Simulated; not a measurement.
# LiBr: vibrational, elastic and dielectric response, part 2 of 2

This session takes LiBr and sets out to find the equilibrium cell, relax to small forces and stress, get the zone-centre modes and compute the elastic constants.

DFT LDA, scalar-relativistic, plane waves, PAW.

### 6 Linear response at Γ

Input file input.yaml:

```yaml
crystal:
  lattice:
    - [0.0, 2.6549767022, 2.6549767022]
    - [2.6549767022, 0.0, 2.6549767022]
    - [2.6549767022, 2.6549767022, 0.0]
  atoms:
    - { symbol: Li, position: [0.0, 0.0, 0.0] }
    - { symbol: Br, position: [0.5, 0.5, 0.5] }
basis:
  ecutwfc: 420
kpoints:
  mp_grid: { grid: [8, 8, 8] }
hamiltonian:
  xc: lda
scf:
  occupations: { method: fixed }
output:
  eigenvalues: true
phonons:
  method: dfpt
  dielectric: true
  rigid_motions: translations
  eigenvectors: true
```

Run with:

```
$ dft run input.yaml --threads 1 --pin off --max-ram 2560MiB --backend cpu --events-out ev --progress --plain --runs-dir out
```

The log of the run:

```text
Warning: RAYON_NUM_THREADS=1 ignored (pool sized by the plan → 1); use --threads N
Engine: dft, aarch64-unknown-linux-gnu
Pseudopotentials: kind: paw
Pseudopotential: Li, paw, valence charge 3, recommended cutoff 420 eV (normal), Li.paw
Pseudopotential: Br, paw, valence charge 7, recommended cutoff 420 eV (normal), Br.paw
Functional definition: SPW92
  exchange = slater_x
  correlation = pw_c
Crystal: 2 atoms, lattice volume = 37.429 Å³
Basis set: ecut = 420 eV, 725 PW (Γ), exchange–correlation on 54×54×54 points (8 copies of the dense FFT grid, shifted against one another)
Bands: 9, of which v1, the nominal top of the filled ones, is band 5 counted from 1 (4 counted from 0)
Symmetry: 48 space group operations
k-points: 59 of 512 (irreducible under 8 space group operations, time reversal used)
Non-local potential: Li, projectors of the file, l = 0: 3, l = 1: 2, l = 2: 1
Non-local potential: Br, projectors of the file, l = 0: 2, l = 1: 2, l = 2: 2
PAW form: soft (Blöchl's): semilocal exchange-correlation on the pseudo side does not see the compensation charge
PAW frozen core: Br, regenerated for the run's functional, and the local potential with it (the file was generated under x = pbe(κ = 0.804, μ = 0.2195149727645171), c = pbe(β = 0.06672455060314922))
PAW one-centre angular grid: Li, 110 points (default); XC on 64 Gauss nodes
PAW one-centre angular grid: Br, 110 points (default); XC on 64 Gauss nodes
Initial density: superposition of atomic densities (neutral atoms: chi_scale 0, normalization atom), corrected by the library's trained network
Initial wavefunctions: pseudopotential atomic-orbital guess
Functional: x = slater, c = lda
SCF iter   1: F=—  HF=-2898.681534 eV  |F-HF|=—  |Δ(HF+E_count)|=         —  Δρ=5.13e-3  dr2=4.25e-3  ethr=1.77e-3  ⟨swp⟩=5.0  Hψ=3165  notcnv=0  defer=109
preconditioner: auto → none  [insulator: Δε(μ)=5.153 eV  Ē_g=13.286 eV  n_scr=8 (ndim 8)  ℏωp=17.2 eV  f_vac=0.000  ε∞_Penn≈2.7]
SCF iter   2: F=—  HF=-2898.677371 eV  |F-HF|=—  |Δ(HF+E_count)|=   4.16e-3  Δρ=2.32e-3  dr2=9.31e-4  ethr=4.25e-5  ⟨swp⟩=2.0  Hψ=1408  notcnv=0  defer=114
SCF iter   3: F=—  HF=-2898.676553 eV  |F-HF|=—  |Δ(HF+E_count)|=   8.19e-4  Δρ=1.60e-4  dr2=4.68e-6  ethr=9.31e-6  ⟨swp⟩=2.0  Hψ=919  notcnv=0  defer=114
SCF iter   4: F=—  HF=-2898.676553 eV  |F-HF|=—  |Δ(HF+E_count)|=   4.10e-7  Δρ=2.45e-5  dr2=3.94e-7  ethr=4.68e-8  ⟨swp⟩=2.6  Hψ=784  notcnv=0  defer=60
SCF iter   5: F=—  HF=-2898.676552 eV  |F-HF|=—  |Δ(HF+E_count)|=   1.10e-6  Δρ=5.71e-6  dr2=3.46e-9  ethr=3.94e-9  ⟨swp⟩=2.0  Hψ=752  notcnv=0  defer=21
SCF iter   6: F=—  HF=-2898.676552 eV  |F-HF|=—  |Δ(HF+E_count)|=  5.44e-10  Δρ=1.19e-6  dr2=1.50e-10  ethr=3.46e-11  ⟨swp⟩=2.0  Hψ=649  notcnv=0  defer=21
SCF iter   7: F=-2898.676552 eV  HF=-2898.676552 eV  |F-HF|=1.36e-12  |Δ(HF+E_count)|=  9.09e-13  Δρ=2.76e-8  dr2=1.97e-13  ethr=1.00e-12  ⟨swp⟩=8.3  Hψ=3171  notcnv=0
SCF 1 converged in 7 iterations: F = -2898.676552 eV  dr2 = 1.97e-13
DFPT response loops at Γ: preconditioner auto → none (the input reference at scf.mixing.eps_inf says where Resta's filter doesn't serve); β = 0.50; Broyden in place of MSR1
── the response to a field inside a basis, on 8×8×8 k-points: an SCF that follows is theirs, and a resumed run solves both again ──
Bands: 6, of which v1, the nominal top of the filled ones, is band 5 counted from 1 (4 counted from 0)
k-points: 60 of 512 (irreducible under 12 space group operations)
Initial density: handed on by an earlier stage of this run
Initial wavefunctions: pseudopotential atomic-orbital guess (no wavefunctions were taken with the density)
Eigensolver: Dense (60 Hₖ)
SCF iter   1: F=—  HF=-2898.676656 eV  |F-HF|=—  |Δ(HF+E_count)|=         —  Δρ=7.32e-5  dr2=3.58e-7  ethr=1.00e-1
preconditioner: auto → none  [insulator: Δε(μ)=5.325 eV  Ē_g=11.265 eV  n_scr=8 (ndim 8)  ℏωp=17.2 eV  f_vac=0.000  ε∞_Penn≈3.3]
SCF iter   2: F=-2898.676657 eV  HF=-2898.676657 eV  |F-HF|=1.22e-7  |Δ(HF+E_count)|=   3.56e-7  Δρ=3.69e-5  dr2=8.91e-8  ethr=3.58e-9
SCF 1 converged in 2 iterations: F = -2898.676657 eV  dr2 = 8.91e-8
DFPT response loops at Γ: mixed as the last ones told, above
SCF converged after 7 iterations
Free energy (F): -2898.676552 eV
Harris-Foulkes:  -2898.676552 eV  (|F-HF|=1.36e-12)
Internal energy: -2898.676552 eV  (E = F + TS)
E sigma→0 (E₀):  -2898.676552 eV
Fermi energy:    2.772893 eV
--- Per-component energies (eV) ---
  E_band       = -94.705186
  E_kinetic    = 157.231429
  E_local      = -293.306205  (includes V_loc(G=0)·N_el)
  E_nonlocal   = 38.986139
  E_hartree    = 73.165967
  E_xc         = -273.157828
  E_vxc        = -120.347866  (∫ρ·V_xc dr)
  E_paw        = -2179.177689  (= ΣΔE_a)
  E_vpaw       = -23.600608  (= ΣTr[D̂ρ^β])
  E_aug_tail   = -0.000004  (compensation charges beyond the density's cutoff)
  E_ewald      = -422.624872
  E_core_change = 0.206511  (= ΣΔE_core)
  E_smearing   = -0.000000  (= −TS)
  E_closure    = 0.000000  (closes the sum)
  Σ components = -2898.676552   (vs F -2898.676552, Δ=0.00e0)
--- Band table (eV; the first three rows and the last of 59) ---
  k-point 0: bands = ["-40.4147", "-11.1162", "2.7729", "2.7729", "2.7729", "7.9232", "13.2350", "13.2350", "13.2350"]
  k-point 1: bands = ["-40.4144", "-11.0359", "2.0752", "2.7212", "2.7212", "8.4686", "12.4957", "13.0802", "13.0802"]
  k-point 2: bands = ["-40.4136", "-10.8303", "0.7893", "2.6051", "2.6051", "8.7640", "11.8726", "11.8726", "12.7867"]
  k-point 58: bands = ["-40.4118", "-10.2511", "0.1640", "0.1640", "1.4022", "11.0197", "11.2952", "12.3490", "12.3490"]
--- Phonons (Γ-DFPT): 2 representative perturbations + reference, on 59 of 512 k-points (Σ response iterations 7) ---
  k mesh reduced under 8 symmetry operations, with k and −k counted as one. Each operation leaves every solved perturbation unchanged. A smaller set is not considered because the run solves the response to a homogeneous field
  ASR residual: 4.611e-5 → 0.000e0 eV/Å²; symmetrization residual: 1.589e-8 eV/Å²
  ASR residual per site (eV/Å²): 3.38e-6 4.61e-5
  Γ frequencies (cm⁻¹): 0.00 0.00 0.00 196.05 196.05 196.05
  ε∞ (high-frequency dielectric tensor):
        3.689709     0.000000    -0.000000
        0.000000     3.689709     0.000000
       -0.000000     0.000000     3.689709
  ε⁰ (static dielectric tensor: ions relaxed, cell fixed):
       11.559166    -0.000000    -0.000000
       -0.000000    11.559166     0.000000
       -0.000000     0.000000    11.559166
  ε⁰ − ε∞ (ionic part):
        7.869457    -0.000000    -0.000000
       -0.000000     7.869457     0.000000
       -0.000000     0.000000     7.869457
  softest optical mode at Γ: 196.05 cm⁻¹; the repairs (sum rule, projections) moved no ω² at Γ by more than (0.40 cm⁻¹)²
  Born effective charges Z* (e; rows j = field, columns β = displacement):
    site 0:
         1.21208    0.00000   -0.00000
        -0.00000    1.21208    0.00000
         0.00000    0.00000    1.21208
    site 1:
        -1.21208   -0.00000    0.00000
         0.00000   -1.21208   -0.00000
        -0.00000   -0.00000   -1.21208
  Z* charge neutrality: 2.883e-4 e pre-enforcement
  solved inside a basis spanned on kpoints, on 8×8×8 k-points, its susceptibility summed on 12×12×12: ε∞ is read to err by 8.4e-3, Z* by 7.6e-3 e (field_mesh: kpoints solves on kpoints); Z* is corrected for what the basis lacks
  optical modes at Γ without the LO–TO term, one row a degenerate level:
      ω (cm⁻¹)  modes    IR ((D/Å)²/amu)
        196.05      3            15.9241
  optical modes at Γ + LO–TO along q̂ = [1.0000, 0.0000, 0.0000]:
      ω (cm⁻¹)  modes    IR ((D/Å)²/amu)
        196.05      2            10.6161
        347.00      1             5.3080
  optical modes at Γ + LO–TO along q̂ = [0.0000, 1.0000, 0.0000]:
      ω (cm⁻¹)  modes    IR ((D/Å)²/amu)
        196.05      2            10.6161
        347.00      1             5.3080
  optical modes at Γ + LO–TO along q̂ = [0.0000, 0.0000, 1.0000]:
      ω (cm⁻¹)  modes    IR ((D/Å)²/amu)
        196.05      2            10.6161
        347.00      1             5.3080
```

It took 17 s on 1 thread of an Arm CPU, shared host; peak memory 0.36 GiB.

The optical modes at Γ, the three translations left out and without the macroscopic field of LO modes (i: imaginary):

```tsv
cm⁻¹	meV	modes	IR intensity ((D/Å)²/amu)
196	24.3	3	15.92
```

Displacements in the lowest optical mode (196 cm⁻¹), eigenvector over the root of the mass, scaled so that the longest move is 1. It is one member of a degenerate level, so its direction within the level is arbitrary.

```tsv
atom	x	y	z
Li1	0.00	-0.97	-0.23
Br2	0.00	0.08	0.02
```

Diagonal Born charges in e, distinct sites:

```tsv
atom	Z*xx	Z*yy	Z*zz	mean
Li1	1.21	1.21	1.21	1.21
Br2	-1.21	-1.21	-1.21	-1.21
```

Each polar mode adds Δε = (4.92064×10⁷/V)·S/ν² along x (S its oscillator strength in e²/amu, ν in cm⁻¹, V = 37.43 Å³):

```tsv
ν (cm⁻¹)	S_xx	Δε
196.1	0.2301	7.87
```

The sum is 7.87; with ε∞,xx = 3.69 that makes 11.56, and the run's static tensor has 11.56.

For a wave vector along x the longitudinal modes lie at 347 cm⁻¹. The Lyddane–Sachs–Teller product Π(ν_LO/ν_TO)² = 3.13 matches ε0/ε∞ = 3.13.

### 7 Strained cells: the elastic tensor

Changes to input.yaml since step 6:

```diff
@@ -17,7 +17,7 @@
 output:
+  forces: true
+  stress: true
   eigenvalues: true
-phonons:
-  method: dfpt
-  dielectric: true
-  rigid_motions: translations
-  eigenvectors: true
+elastic:
+  mode: relaxed_ion
+  stencil: two_point
```

Run with:

```
$ dft run input.yaml --threads 1 --pin off --max-ram 2560MiB --backend cpu --events-out ev --progress --plain --runs-dir out
```

The log of the run (excerpt; [...] marks lines left out):

```text
Warning: RAYON_NUM_THREADS=1 ignored (pool sized by the plan → 1); use --threads N
[...]
[... 4 set-up lines as earlier in the session ...]
[...]
Crystal: 2 atoms, lattice volume = 37.429 Å³
Basis set: ecut = 420 eV, 725 PW (Γ)
Bands: 9, of which v1, the nominal top of the filled ones, is band 5 counted from 1 (4 counted from 0)
[... 2 set-up lines as earlier in the session ...]
k-points: 29 of 512
[...]
SCF iter   1: F=—  HF=-2898.681528 eV  |F-HF|=—  |Δ(HF+E_count)|=         —  Δρ=5.13e-3  dr2=4.25e-3  ethr=1.77e-3  ⟨swp⟩=5.0  Hψ=1550  notcnv=0  defer=51
[...]
  moduli (Voigt/Reuss/Hill, GPa): K = 33.31/33.31/33.31   G = 21.88/21.87/21.87   E = 53.84   ν = 0.231
  mechanically stable: yes (min eigenvalue of sym C = 22.09 GPa)
  strain η (Voigt 11):  stress-route row diagonal C_11 = 62.05 GPa, energy-path curvature d²(F+E_count+ΔE)/dδ²/Ω₀ = 62.07 GPa
         δ    σ_11 (GPa)             F (eV)   n_scf  n_hpsi   n_pw
    -2.000e-3      -0.1283       -2898.6765257       6    9720    745   relax 0 steps, max|allowed force component| 3.02e-31 eV/Å
     2.000e-3       0.1199       -2898.6765255       5    8128    746   relax 0 steps, max|allowed force component| 7.57e-30 eV/Å
  strain η (Voigt 23):  stress-route row diagonal C_44 = 22.09 GPa, energy-path curvature d²(F+E_count+ΔE)/dδ²/Ω₀ = 22.12 GPa
         δ    σ_23 (GPa)             F (eV)   n_scf  n_hpsi   n_pw
    -2.000e-3      -0.0442       -2898.6765438       6   15376    745   relax 0 steps, max|allowed force component| 4.19e-30 eV/Å
     2.000e-3       0.0442       -2898.6765438       4   11817    745   relax 0 steps, max|allowed force component| 2.56e-30 eV/Å
```

Wall time 5.8 s (1 thread of an Arm CPU, shared host); peak memory 0.31 GiB.

Derived from the tensor and the density, 3.853 g/cm³, with v_l = √((B+4G/3)/ρ), v_t = √(G/ρ), v_m = [(2/v_t³+1/v_l³)/3]^(−1/3) and Θ = (ħ/k_B)·v_m·(6π²n/V)^(1/3):

| quantity | value |
| --- | --- |
| bulk modulus B | 33.3 GPa |
| shear modulus G | 21.9 GPa |
| B/G | 1.52 |
| universal anisotropy index | 0.00 |
| sound speeds v_l, v_t | 4027, 2383 m/s |
| Debye temperature Θ | 296 K |

### 8 Summary of results

What follows sums up all 2 parts. Changes of volume or cell count from the first structure of part 1.

```
                                                               quantity                                                                      value
                                            relaxed cell (conventional)  a = 5.310 Å, b = 5.310 Å, c = 5.310 Å, α = 90.00°, β = 90.00°, γ = 90.00°
                                                   space group (0.01 Å)                                                            Fm-3m (No. 225)
                                                                 volume                                                              18.71 Å³/atom
formation energy (elements from runs with the same settings, not shown)                                                              -1.60 eV/atom
                              optical modes at Γ (without the LO field)                                                                   196 cm⁻¹
                                                   ε∞, principal values                                                                       3.69
                                                  ε0 with the ions free                                                                       11.6
                                                      mean Born charges                                                       Li +1.21, Br -1.21 e
                                                 LO modes for q along x                                                                   347 cm⁻¹
                                            C11, C12, C44 (relaxed-ion)                                                             62, 19, 22 GPa
                                           B, G, E (Hill) (relaxed-ion)                                                             33, 22, 54 GPa
                                            Poisson ratio (relaxed-ion)                                                                       0.23
                                                      Debye temperature                                                                      296 K
```

**Reading.** Relaxation lowered the volume by 10.1 %. LDA usually gives cells that are too small. No zone-centre mode is imaginary. That tests stability at Γ alone. Of the static screening, 68 % comes from the ions' motion. It is stable against strain: the least eigenvalue of C is 22 GPa. B/G = 1.52 lies under 1.75, which by Pugh's rule of thumb suggests brittle behaviour; the elastic response is close to isotropic.
